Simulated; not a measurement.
# CoS (P4/nmm): further runs

One crystal, CoS, is run at these levels: PBE; tasks: single point.

Everything below comes from runs of the program. Logs are shortened: lines on timing, memory, paths and dates and some standing lists are left out, and cuts for length are marked.

## Step 1: The structure

The structure is tetragonal, space group P4/nmm (No. 129). The conventional cell has a = 3.623 Å, b = 3.623 Å, c = 5.013 Å, α = 90.00°, β = 90.00°, γ = 90.00°. Co (site symmetry -4m2) is surrounded by 4 S at 2.16 Å. S (site symmetry 4mm) has 4 Co at 2.16 Å as nearest neighbours.

Measurements of this composition are mostly on another form, of space group No. 194.

## Step 2: Single point, PBE, collinear spin, ferromagnetic start

input.yaml

```yaml
crystal:
  lattice:
    - [3.62337525, 0.0, 0.0]
    - [0.0, 3.62337525, 0.0]
    - [0.0, 0.0, 5.01288594]
  atoms:
    - { symbol: Co, position: [0.5, 0.5, 0.0], spin: 1.5 }
    - { symbol: Co, position: [0.0, 0.0, 0.0], spin: 1.5 }
    - { symbol: S, position: [0.0, 0.5, 0.2349051] }
    - { symbol: S, position: [0.5, 0.0, 0.7650949] }
hamiltonian:
  xc: pbe
  pseudopotentials: { kind: paw }
magnetization:
  spin_polarized: true
  initial_magnetization: 3.0
  spin_locking: { lock_magnetization: hard }
kpoints:
  mp_grid: { grid: [6, 6, 5] }
scf:
  occupations: { method: fermi_dirac, width: 0.05 }
  lower_state_search: "off"
output:
  forces: true
  stress: true
  eigenvalues: true
  write_density: true
  write_potential: true
  elf: true
  volumetric_format: npy
```

Potentials or basis: built-in PAW.

The run is started by

```bash
$ dft run input.yaml --threads 2 --pin off --max-ram 5632MiB --backend cpu --events-out ev --progress --plain --runs-dir out
```

The log of the run:

```text
Warning: output.stress: scf.convergence.dr2_threshold = 1e-7 eV (the SCF's general default) is looser than the 4e-10 eV advised for a printed stress (1e-10 eV for each atom of the cell: 4). What an SCF threshold leaves in a stress goes as its square root, and in the free energy as the threshold itself, and one threshold admits the most on a small cell: of the crystals measured, under no hybrid functional and no lock of the moments, on runs that ended without the residual-converged pass, on stresses that held no estimate of that error, the worst erred by over 100 MPa in a component at 1e-7 eV an atom and by under 5 at 1e-10. Set scf.convergence.dr2_threshold to 4e-10 eV or tighter. The threshold is an SCF's pass mark: one that does not reach it within its budget of iterations ends unconverged, or closes short of it on a stop that the run arms, and scf.convergence.dr2_threshold's page says what that costs each kind of run
Warning: RAYON_NUM_THREADS=2 ignored (pool sized by the plan → 2); use --threads N
Engine: dft, x86_64-unknown-linux-gnu
Pseudopotentials: kind: paw
Pseudopotential: Co, paw, valence charge 17, recommended cutoff 420 eV (normal), Co.paw
Pseudopotential: S, paw, valence charge 6, recommended cutoff 420 eV (normal), S.paw
Functional definition: PBE
  parameter kappa = 0.804
  parameter beta = 0.06672455060314922
  exchange = pbe_x(kappa = kappa, mu = beta*pi^2/3)
  correlation = pbe_c(beta = beta)
Crystal: 4 atoms, lattice volume = 65.813 Å³
Basis set: ecut = 420 eV, 1273 PW (Γ), exchange–correlation on 50×50×72 points (8 copies of the dense FFT grid, shifted against one another)
Bands: 30, of which v1, the nominal top of the filled ones, is band 23 counted from 1 (22 counted from 0)
Symmetry: 16 space group operations
Space group: P4/nmm (ITA 129), of the structure as read, at distance tolerance 4.0e-5 Å
Magnetic group: BNS 129.411 (UNI 1071), of the structure as read, at distance tolerance 4.0e-5 Å
k-points: 30 of 180
Non-local potential: Co, projectors of the file, l = 0: 3, l = 1: 2, l = 2: 3, l = 3: 1
Non-local potential: S, projectors of the file, l = 0: 2, l = 1: 2, l = 2: 2
PAW form: soft (Blöchl's): semilocal exchange-correlation on the pseudo side does not see the compensation charge
PAW one-centre angular grid: Co, 590 points (default); XC on 64 Gauss nodes
PAW one-centre angular grid: S, 110 points (default); XC on 64 Gauss nodes
Initial density: superposition of atomic densities (chi_scale 0.1, normalization cell)
Starting moments: Σ|m| = 3 μB on 2 of 4 sites
Initial wavefunctions: pseudopotential atomic-orbital guess
Functional: x = pbe(κ = 0.804, μ = 0.2195149727645171), c = pbe(β = 0.06672455060314922)
SCF iter   1: F=—  HF=-12058.738837 eV  |F-HF|=—  |Δ(HF+E_count)|=         —  Δρ=5.92e-2 (↑3.86e-2 ↓5.92e-2)  dr2=8.45e0  dr2_m=1.37e-1  M=3.000 μB ∫|m|=3.000 μB  β_m=0.30  ethr=3.10e-3  ⟨swp⟩=6.4  Hψ=8025  notcnv=0
preconditioner: auto → Kerker (q_TF=auto, 2.570 Å⁻¹)  [metal: Δε(μ)=0.041 eV  Ē_g=8.665 eV  σ=0.050 eV  W_gap=0.20  n_scr=20 (ndim 8)  ℏωp=25.1 eV  f_vac=0.015  D(μ)=3.83/eV (n_scr^D=36)]
spin=Collinear: Kerker preconditioning applied to the charge; magnetization (m = ρ↑ − ρ↓) channel mixes plain (no charge-response kernel on spin).
SCF iter   2: F=—  HF=-12057.992664 eV  |F-HF|=—  |Δ(HF+E_count)|=   7.46e-1  Δρ=2.52e-2 (↑1.93e-2 ↓2.52e-2)  dr2=1.51e0  dr2_m=3.85e-2  M=3.000 μB ∫|m|=3.002 μB  β_m=0.30  ethr=3.10e-3  ⟨swp⟩=3.0  Hψ=3730  notcnv=0  defer=65
SCF iter   3: F=—  HF=-12057.813773 eV  |F-HF|=—  |Δ(HF+E_count)|=   1.79e-1  Δρ=1.61e-2 (↑1.13e-2 ↓1.61e-2)  dr2=1.23e0  dr2_m=2.04e-2  M=3.000 μB ∫|m|=3.004 μB  β_m=0.38  ethr=3.10e-3  ⟨swp⟩=2.0  Hψ=2296  notcnv=0  defer=64
SCF iter   4: F=—  HF=-12057.537384 eV  |F-HF|=—  |Δ(HF+E_count)|=   2.76e-1  Δρ=6.75e-3 (↑5.66e-3 ↓6.75e-3)  dr2=2.03e-1  dr2_m=5.63e-4  M=3.000 μB ∫|m|=3.014 μB  β_m=0.76  ethr=2.68e-3  ⟨swp⟩=2.5  Hψ=2606  notcnv=0  defer=62
SCF iter   5: F=—  HF=-12057.497771 eV  |F-HF|=—  |Δ(HF+E_count)|=   3.96e-2  Δρ=4.14e-3 (↑2.15e-3 ↓4.14e-3)  dr2=1.62e-2  dr2_m=8.64e-4  M=3.000 μB ∫|m|=3.020 μB  β_m=0.84  ethr=4.42e-4  ⟨swp⟩=2.8  Hψ=3228  notcnv=0  defer=65
SCF iter   6: F=—  HF=-12057.498239 eV  |F-HF|=—  |Δ(HF+E_count)|=   4.68e-4  Δρ=1.78e-3 (↑1.78e-3 ↓1.43e-3)  dr2=5.60e-3  dr2_m=5.85e-5  M=3.000 μB ∫|m|=3.020 μB  β_m=0.92  ethr=3.53e-5  ⟨swp⟩=2.1  Hψ=3300  notcnv=0  defer=65
SCF iter   7: F=—  HF=-12057.499358 eV  |F-HF|=—  |Δ(HF+E_count)|=   1.12e-3  Δρ=1.18e-3 (↑1.08e-3 ↓1.18e-3)  dr2=2.69e-3  dr2_m=7.51e-6  M=3.000 μB ∫|m|=3.020 μB  β_m=0.88  ethr=1.22e-5  ⟨swp⟩=1.1  Hψ=1752  notcnv=0  defer=65
SCF iter   8: F=—  HF=-12057.499231 eV  |F-HF|=—  |Δ(HF+E_count)|=   1.27e-4  Δρ=1.61e-4 (↑1.61e-4 ↓1.33e-4)  dr2=3.61e-5  dr2_m=9.38e-7  M=3.000 μB ∫|m|=3.020 μB  β_m=0.94  ethr=5.84e-6  ⟨swp⟩=2.1  Hψ=2179  notcnv=0  defer=65
SCF iter   9: F=—  HF=-12057.499241 eV  |F-HF|=—  |Δ(HF+E_count)|=   9.22e-6  Δρ=9.06e-5 (↑7.92e-5 ↓9.06e-5)  dr2=1.40e-5  dr2_m=1.46e-7  M=3.000 μB ∫|m|=3.020 μB  β_m=0.97  ethr=7.85e-8  ⟨swp⟩=2.0  Hψ=2119  notcnv=0  defer=65
SCF iter  10: F=—  HF=-12057.499243 eV  |F-HF|=—  |Δ(HF+E_count)|=   2.22e-6  Δρ=3.89e-5 (↑2.90e-5 ↓3.89e-5)  dr2=2.48e-6  dr2_m=2.43e-8  M=3.000 μB ∫|m|=3.020 μB  β_m=0.98  ethr=3.05e-8  ⟨swp⟩=2.0  Hψ=2418  notcnv=0  defer=65
SCF iter  11: F=—  HF=-12057.499243 eV  |F-HF|=—  |Δ(HF+E_count)|=   1.59e-7  Δρ=1.07e-5 (↑9.77e-6 ↓1.07e-5)  dr2=2.04e-7  dr2_m=5.22e-10  M=3.000 μB ∫|m|=3.020 μB  β_m=0.99  ethr=5.40e-9  ⟨swp⟩=1.4  Hψ=1815  notcnv=0  defer=65
SCF iter  12: F=-12057.499243 eV  HF=-12057.499243 eV  |F-HF|=5.28e-9  |Δ(HF+E_count)|=   5.62e-8  Δρ=1.25e-6 (↑1.14e-6 ↓1.25e-6)  dr2=3.97e-9  dr2_m=2.40e-11  M=3.000 μB ∫|m|=3.020 μB  ethr=2.17e-10  ⟨swp⟩=10.7  Hψ=11034  notcnv=0
SCF 1 converged in 12 iterations: F = -12057.499243 eV  dr2 = 3.97e-9
SCF converged after 12 iterations
Stability checked in part: among states of this total moment the steps that led to this state did not find it unstable. No probe was made; neither looks for a lower state of another moment (fixed_total_moment; see scf.lower_state_search)
Magnetization: 3.0000 μB (24.5000 up, 21.5000 down)
Absolute magnetization: 3.0198 μB (∫|ρ↑−ρ↓|, with the PAW one-centre terms)
Spin contamination: 0.0214 ħ² per cell (⟨S²⟩ above its minimum at these occupations)
Per-site moments (μB) at R_I (Å): [(1.2286949578203021, 0.891309500501913), (1.2286949578203028, 0.891309500501913), (0.11127175156819967, 0.891309500501913), (0.11127175156819963, 0.891309500501913)]
Free energy (F): -12057.499243 eV
Harris-Foulkes:  -12057.499243 eV  (|F-HF|=5.28e-9)
Internal energy: -12057.461757 eV  (E = F + TS)
E sigma→0 (E₀):  -12057.480500 eV
Entropy (-TS):   -0.037486 eV (-9.372 meV/atom)
Fermi energy:    9.716495 (↑ 10.187525, ↓ 9.245466) eV
--- Per-component energies (eV) ---
  E_band       = -774.131472
  E_kinetic    = 1127.305043
  E_local      = -9810.893710  (includes V_loc(G=0)·N_el)
  E_nonlocal   = 974.006675
  E_hartree    = 4258.875296
  E_xc         = -513.047071
  E_vxc        = -586.497493  (∫ρ·V_xc dr)
  E_paw        = -4236.055087  (= ΣΔE_a)
  E_vpaw       = -995.806885  (= ΣTr[D̂ρ^β])
  E_aug_tail   = 0.000191  (compensation charges beyond the density's cutoff)
  E_ewald      = -3857.653094
  E_smearing   = -0.037486  (= −TS)
  E_closure    = -0.000000  (closes the sum)
  Σ components = -12057.499243   (vs F -12057.499243, Δ=0.00e0)
--- Forces (eV/Å), atoms counted from 1 ---
  atom   1  Co     0.00000000     0.00000000    -0.00000000
  atom   2  Co     0.00000000     0.00000000    -0.00000000
  atom   3  S      0.00000000     0.00000000     0.94713999
  atom   4  S      0.00000000     0.00000000    -0.94713999
  max |Σ_I F_I| component: 1.11e-16 eV/Å
--- Stress (GPa, compression-positive) ---
        9.129099       0.000000       0.000000
        0.000000       9.129099       0.000000
        0.000000       0.000000       6.542401
  P = ⅓ Tr σ = 8.2669 GPa (82.669 kbar)
--- Band table (eV; the first three rows and the last of 60) ---
  k-point 0 ↑: bands = ["-86.2103", "-86.1838", "-49.6701", "-49.6701", "-49.5505", "-49.5505", "-49.3037", "-49.2757", "-5.5484", "-3.9029", "3.3043", "4.4114", "4.4552", "4.4552", "5.1759", "5.1759", "5.4865", "7.7621", "8.1293", "8.4277", "8.6380", "8.6380", "8.7962", "10.8146", "11.4169", "11.4169", "13.3327", "14.0517", "14.9062", "16.9447"]
  k-point 1 ↑: bands = ["-86.2103", "-86.1838", "-49.6701", "-49.6701", "-49.5505", "-49.5505", "-49.3037", "-49.2757", "-5.4692", "-4.0159", "3.3426", "4.3766", "4.4020", "4.4020", "5.2433", "5.2433", "5.4872", "7.7853", "8.1287", "8.4822", "8.6754", "8.6754", "8.7962", "10.5516", "11.2800", "11.2800", "13.9405", "14.3018", "15.0028", "16.5855"]
  k-point 2 ↑: bands = ["-86.2103", "-86.1839", "-49.6701", "-49.6701", "-49.5505", "-49.5505", "-49.3037", "-49.2757", "-5.3089", "-4.2301", "3.4214", "4.2993", "4.3304", "4.3304", "5.3377", "5.3377", "5.4885", "7.8236", "8.1275", "8.5412", "8.7442", "8.7442", "8.7962", "10.3145", "11.0598", "11.0598", "14.6328", "15.0801", "15.3118", "15.9013"]
  k-point 29 ↓: bands = ["-84.7102", "-84.7102", "-48.1805", "-48.1805", "-48.0229", "-48.0229", "-47.9644", "-47.9644", "-3.7304", "-3.7304", "3.2291", "3.2291", "5.1616", "5.1616", "6.1328", "6.1328", "7.8621", "7.8621", "7.9474", "7.9474", "8.9393", "8.9393", "9.0983", "9.0983", "10.6509", "10.6509", "16.4275", "16.4275", "18.0664", "18.0664"]
```

Run time: 8.8 s. Hardware: 2 threads of Intel Xeon Platinum 8259CL at 2.50GHz (Skylake/Cascade Lake), shared host; peak memory 0.45 GiB.

Results:

```yaml
Free_energy: -12057.4992 eV
Pressure: 8.3 GPa
Largest_force: 0.947 eV/Å
Net_moment: 3.00 μB per cell
Absolute_moment: 3.02 μB per cell
Site_moments: Co +1.23; S +0.11 μB
```

Forces in eV/Å, atoms in the order of the input:
```
Co   0.000  0.000  0.000
Co   0.000  0.000  0.000
S    0.000  0.000  0.947
S    0.000  0.000 -0.947
```

Stress tensor (GPa, compression positive):
```
9.13 0.00 0.00
0.00 9.13 0.00
0.00 0.00 6.54
```

Caveat: the total moment is fixed, so each spin has its own Fermi level; the thresholds are loose for stress.

(Part 1 of 2 ends here.)
